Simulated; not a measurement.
# Cs: energy along a strain

Cs, Im-3m, a = 6.045 Å (as given, not relaxed at this level: 0.1 GPa). The program: PBE, PAW, 420 eV, Γ-centred 12×12×12 mesh on 1 atom, Gaussian smearing 0.15 eV; no spin polarisation. Cell vectors (Å): -3.022 3.022 3.022; 3.022 -3.022 3.022; 3.022 3.022 -3.022. The cell is strained by x per cent times the pattern (0 1 0 0 0 0) in the order xx yy zz yz xz xy (engineering shears), with fractional coordinates held. y is the free energy over the start, V0 = 110.448 Å³/atom.

| x (%) | y (meV/atom) |
| --- | --- |
| -2.00 | ? |
| -1.50 | 1.47 |
| -1.00 | 0.93 |
| -0.50 | 0.44 |
| 0.00 | 0.00 |
| 0.50 | -0.40 |
| 1.00 | -0.76 |
| 1.50 | -1.08 |
| 1.75 | -1.22 |
| 2.00 | -1.35 |

Problem. Fit y = c1 x + c2 x² + c3 x³ to the other rows, get the stiffness along the pattern, and predict the missing energy.

Solution. Least squares on the rows shown. y = −0.8449 x + 0.08702 x² − 0.001376 x³. The clamped-ion stiffness p·C·p = 2 × 0.8702 eV × 160.2 / 110.448 Å³ = 2.5 GPa, which is C22 in these axes (C11 of the cubic crystal); c1 is there for the stress left in the start, which by itself gives a slope of -0.84 meV/atom per %. With a term in x⁴ added, the coefficient of x² becomes 0.08197, 6 % less, which shows how far this figure hangs on the form. At x = -2.00 the fit asked for gives 2.05 meV/atom. The run gave 2.05 meV/atom, the same to the digits shown.

Run times: 10 of the runs behind this (PBE single point) needed 4.9 to 10 s of wall time each (median 10 s), on one thread of Arm Neoverse V1. Launch command: `dft run input.yaml --threads 1 --pin off --max-ram 2560MiB --backend cpu --events-out ev --progress --plain --runs-dir out`. The hosts were shared, so the times are rough. The program was a development build.
